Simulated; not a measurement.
# Nb2O5: further runs on the relaxed cell

One table from this session's results is given with a row withheld; the runs are named, their logs left out.

Program: an electronic-structure code. Level of theory: DFT PBEsol, scalar-relativistic, plane waves, PAW. These are calculated values, not measurements.

2 further runs of the same task are left out: 2 set aside as unsound or not needed. Runs told in other sessions of the task aren't counted.

## The structure to begin with

Symmetry: C2/m, No. 12, monoclinic system. The conventional cell has a = 12.868 Å, b = 3.820 Å, c = 3.958 Å, α = 90.00°, β = 90.66°, γ = 90.00°. Around Nb (site symmetry m) lie 6 O at 1.78 to 2.19 Å. Around O (site symmetry m) lie 2 Nb at 1.78 to 2.17 Å. O (site symmetry 2/m) is surrounded by 2 Nb at 1.90 Å. O (site symmetry m) has 3 Nb at 1.99 to 2.19 Å in its first shell of neighbours.

Structure file:

```cif
data_structure
_symmetry_space_group_name_H-M 'P 1'
_symmetry_Int_Tables_number 1
_cell_length_a 6.7117
_cell_length_b 6.7117
_cell_length_c 3.9583
_cell_angle_alpha 90.633
_cell_angle_beta 90.633
_cell_angle_gamma 33.071
_cell_volume 97.29
loop_
_atom_site_label
_atom_site_type_symbol
_atom_site_fract_x
_atom_site_fract_y
_atom_site_fract_z
_atom_site_occupancy
Nb1 Nb 0.85338 0.85338 0.93762 1
Nb2 Nb 0.14662 0.14662 0.06238 1
O1 O 0.85114 0.85114 0.48675 1
O2 O 0.14886 0.14886 0.51325 1
O3 O 0.00000 0.00000 0.00000 1
O4 O 0.68485 0.68485 0.00376 1
O5 O 0.31515 0.31515 0.99624 1
```

It goes back to an entry of the Materials Project, which need not be the stable form.

It is the result of an earlier relaxation at this level (volume 13.90 Å³/atom; gap on the mesh: 2.17 eV).

Set-up of the first run:

Contents of input.yaml:

```yaml
crystal:
  lattice:
    - [6.369093367, -1.890908154, 0.0100790587]
    - [6.369093367, 1.890908154, 0.0100790587]
    - [-0.0513810992, 0.0, 3.9180089541]
  atoms:
    - { symbol: Nb, position: [0.8533779805, 0.8533779805, 0.9376219941] }
    - { symbol: Nb, position: [0.1466220195, 0.1466220195, 0.0623780059] }
    - { symbol: O, position: [0.851142377, 0.851142377, 0.4867474186] }
    - { symbol: O, position: [0.148857623, 0.148857623, 0.5132525814] }
    - { symbol: O, position: [0.0, 0.0, 0.0] }
    - { symbol: O, position: [0.6848451587, 0.6848451587, 0.0037574698] }
    - { symbol: O, position: [0.3151548413, 0.3151548413, 0.9962425302] }
basis:
  ecutwfc: 420
kpoints:
  mp_grid: { grid: [8, 8, 8] }
hamiltonian:
  xc: pbesol
scf:
  occupations: { method: gaussian, width: 0.02 }
output:
  forces: true
  stress: true
  eigenvalues: true
relax:
  adjacent_minimum: "off"
  f_tol: 0.01
  max_steps: 30
  cell: { stress_tol: 0.1, fix: [volume] }
```

On the command line:

```sh
$ dft run input.yaml --threads 2 --pin off --max-ram 5120MiB --backend cpu --events-out ev --progress --plain --runs-dir out
```

Steps of the session up to this table: The cell scaled to 0.97 of its volume; The cell scaled to 1.03 of its volume; Volume × 0.94; Volume × 1.06; Point at V/V0 = 0.91; Point at V/V0 = 1.10; Volume × 0.88.

One of the session's tables, all rows but one given; the rest of the session is left out.

It belongs to the step «Equation of state». 

| volume (Å³/atom) | energy above the lowest point (meV/atom) | pressure (GPa) | gap on the mesh (eV) |
| --- | --- | --- | --- |
| 12.231 | 132.7 | 27.93 | 2.27 |
| 12.648 | 70.6 | 19.81 | 2.17 |
| 13.065 | 29.3 | 12.10 | 2.12 |
| 13.482 | 6.8 | 5.42 | 2.12 |
| 13.899 | 0.0 | -0.01 | 2.17 |
| 14.316 | 5.7 | -4.15 | 2.27 |
| 14.733 | ? | ? | ? |
| 15.289 | 47.9 | -8.52 | 2.64 |

Q: Estimate the row for volume (Å³/atom) = 14.733 from the others.

Worked estimate for «energy above the lowest point (meV/atom)». A straight line through the neighbours (14.316, 5.7) and (15.289, 47.9) gives 5.7 + (47.9 − 5.7) × (14.733 − 14.316) / (15.289 − 14.316) = 23.8; a parabola fitted to 3 rows on both sides gives 18.8.

The run gave: energy above the lowest point (meV/atom): 20.4; pressure (GPa): -7.00; gap on the mesh (eV): 2.40. In «energy above the lowest point (meV/atom)» the line misses by +3.4 and the parabola by -1.6.

Wall-clock times with 7 atoms in the input, where recorded: PBEsol fixed-volume relaxation (7 runs), 33 to 50 s each on 2 threads of AMD EPYC 9R45 (Zen 5); PBEsol cell relaxation, 2.4 min on 2 threads of Intel Xeon at 2.7 GHz. This isn't a like-for-like benchmark. The hosts were shared with other jobs. The program was a development build.
